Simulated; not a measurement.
**LuTe: one input, then a changed one**

Structure from Materials Project entry mp-1254 (possibly hypothetical), not relaxed further. The listed cell was then made from it by scaling, straining or moving an atom.

First run: DFT, r2SCAN, all-electron PAW with datasets made for the crystal, scalar-relativistic.

Command: `dft run input.yaml --threads 1 --pin off --max-ram 2048MiB --backend cpu --events-out ev --progress --plain --runs-dir out` The run took 51 s on 1 thread of Arm Neoverse V1 (shared host).

```yaml
crystal:
  lattice:
    - [0.0, 3.0658825679, 3.0658825679]
    - [3.0658825679, 0.0, 3.0658825679]
    - [3.0658825679, 3.0658825679, 0.0]
  atoms:
    - { symbol: Lu, position: [0.0, 0.0, 0.0] }
    - { symbol: Te, position: [0.5, 0.5, 0.5] }
kpoints:
  mp_grid: { grid: [12, 12, 12] }
scf:
  occupations: { method: fermi_dirac, width: 0.08 }
hamiltonian:
  xc: r2scan
  pseudopotentials: { kind: all_electron, datasets: crystal }
output:
  forces: true
  stress: true
  eigenvalues: true
  efg: { contact_densities: true }
```

Result: converged; pressure -3.49 GPa; 13 SCF iterations.

No spin–orbit coupling, which matters for the heavy atoms here.

The input is then changed:

```diff
@@ -8,7 +8,8 @@
     - { symbol: Te, position: [0.5, 0.5, 0.5] }
 kpoints:
-  mp_grid: { grid: [12, 12, 12] }
+  mp_grid: { grid: [8, 8, 8] }
 scf:
-  occupations: { method: fermi_dirac, width: 0.08 }
+  occupations: { method: cold, width: 0.3 }
+  mixing: { algorithm: anderson, beta: 0.5, ndim: 8 }
 hamiltonian:
   xc: r2scan
```

Question: What does the second run give?

Answer: It converged; energy at zero smearing +0.3 meV/atom from the first run; pressure -3.47 GPa; 13 SCF iterations.

The results part of its log:

```
SCF 1 converged in 13 iterations: F = -581197.403416 eV  dr2 = 1.47e-8
  Residual-converged pass: ⟨swp⟩=3.0  Hψ=1564  notcnv=0  max |occ|·‖R‖ = 5.2e-6 eV (tolerance 5.3e-6 eV)  dr2=1.42e-8  dr2_τ=6.20e-11  dr2_onsite=3.78e-8  max |Δocc| = 1.7e-7
  greatest PAW one-centre occupation: 1.004 electrons in one spin orbital (limit 2), on the Te atom at site 1 (counted from 0), in its partial waves of l = 2
SCF converged after 13 iterations
Stability not checked: this state was not tested for a lower state beside it, because cold or Methfessel-Paxton smearing, or corrected tetrahedra, fill the levels in a way that the test cannot read (fill_not_monotonic; see scf.lower_state_search)
Free energy (F): -581197.403416 eV
Harris-Foulkes:  -581197.403416 eV  (|F-HF|=1.75e-9)
Internal energy: -581197.394194 eV  (E = F + TS)
E sigma→0 (E₀):  -581197.400342 eV
Entropy (-TS):   -0.009222 eV (-4.611 meV/atom)
Past the cutoff: the bands carry plane waves up to 2.50 times it, of which those up to 1.5 times it add -0.001270 eV an atom, each by itself; the spheres take 0.000568 eV an atom off the energy for waves past 2.50 times it
Past the cutoffs: a stress includes 0.0014 GPa for waves and charges beyond them, in addition to the slope of what the spheres take
In the spheres:  the bands' charges fall short by 3.5e-7 e at most (sound up to 1e-3)
Fermi energy:    15.768098 eV
--- Per-component energies (eV) ---
  The terms above E_closure are by the made datasets' own strengths, without shells solved beside the bands.
--- Forces (eV/Å), atoms counted from 1 ---
  atom   1  Lu    -0.00000000     0.00000000     0.00000000
  atom   2  Te     0.00000000    -0.00000000    -0.00000000
  max |Σ_I F_I| component: 1.34e-29 eV/Å
--- Stress (GPa, compression-positive) ---
       -3.469133       0.000000       0.000000
        0.000000      -3.469133      -0.000000
        0.000000       0.000000      -3.469133
  P = ⅓ Tr σ = -3.4691 GPa (-34.691 kbar)
--- PAW observables at the nuclei: V_zz in 10²¹ V/m², potentials from the cell's mean, atoms counted from 1 ---
  atom   1  Lu V_zz =    +0.000000   η = 0.0000   by run symmetry: forbidden
            electrostatic potential = -13868.275805 V   contact ρ = 6948081.027356 e/Å³
  atom   2  Te V_zz =    +0.000000   η = 0.0000   by run symmetry: forbidden
            electrostatic potential = -8651.363724 V   contact ρ = 1466038.098589 e/Å³
--- Band table (eV; the first three rows and the last of 29) ---
  k-point 0: bands = ["-43.9499", "-23.4545", "-23.4545", "-23.4253", "-23.4253", "-23.4253", "-13.9785", "-13.9785", "-13.9785", "1.4701", "8.8228", "8.8228", "8.8228", "8.8782", "8.8935", "8.8935", "8.8935", "13.0189", "13.0189", "13.0189", "15.5466", "15.5466", "15.5466", "16.1677", "16.1677", "16.6455"]
  k-point 1: bands = ["-43.9498", "-23.4547", "-23.4547", "-23.4252", "-23.4251", "-23.4251", "-13.9872", "-13.9785", "-13.9785", "1.6094", "8.8186", "8.8292", "8.8292", "8.8798", "8.8910", "8.8910", "8.8937", "11.9531", "12.5651", "12.5651", "15.7210", "15.8013", "15.8013", "16.8291", "16.8291", "17.6786"]
  k-point 2: bands = ["-43.9494", "-23.4551", "-23.4551", "-23.4250", "-23.4247", "-23.4247", "-14.0078", "-13.9783", "-13.9783", "1.9807", "8.8043", "8.8466", "8.8466", "8.8837", "8.8850", "8.8850", "8.8941", "10.3375", "11.8346", "11.8346", "15.9316", "16.3886", "16.3886", "18.2761", "18.2761", "19.3534"]
  k-point 28: bands = ["-43.9485", "-23.4548", "-23.4541", "-23.4244", "-23.4244", "-23.4229", "-14.0115", "-14.0115", "-13.9961", "2.6399", "8.8504", "8.8582", "8.8582", "8.8787", "8.8787", "8.8864", "8.8943", "10.3385", "10.3385", "10.4273", "16.5298", "16.6416", "16.6416", "18.5852", "18.5916", "21.4247"]
```
